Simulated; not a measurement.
Input and command of a calculation (plane waves; scalar-relativistic PAW potentials unless the input names others):

```yaml
crystal:
  lattice:
    - [3.2427916985, 0.0, 0.0]
    - [0.0, 3.2427916985, 0.0]
    - [0.0, 0.0, 4.948]
  atoms:
    - { symbol: Zr, position: [0.0, 0.5, 0.0] }
    - { symbol: Zr, position: [0.5, 0.0, 0.5] }
    - { symbol: H, position: [0.0, 0.0, 0.75] }
    - { symbol: H, position: [0.0, 0.0, 0.25] }
basis:
  ecutwfc: 420
kpoints:
  mp_grid: { grid: [16, 16, 12] }
hamiltonian:
  xc: pbe
  hubbard: { sites: [{ species: H, l: f, u_eff: 4.0 }] }
scf:
  occupations: { method: gaussian, width: 0.15 }
  max_iter: 100
output:
  forces: true
  eigenvalues: true
  stress: true
```

```bash
dft run input.yaml --threads 1 --pin off --max-ram 1228MiB --backend cpu --events-out ev --progress --plain --runs-dir out
```

Question: Will this input run?

Answer: The program refuses it, because of a U on a shell that isn't there (hamiltonian.hubbard: not typed → {"sites": [{"species": "H", "l": "f", "u_eff": 4.0}]}). Without that key it is accepted.

Abridged log:
```
Error: inconsistent input (hamiltonian.hubbard.sites[].l, hamiltonian.hubbard.sites[].shell): the file of H doesn't list 4f, and it can't be added: PBE doesn't bind the shell 4f of the free atom, whose level lies at +1.14 eV. Type an atom or ion with it (hamiltonian.pseudopotentials.projection_atoms), take another file or name another shell
```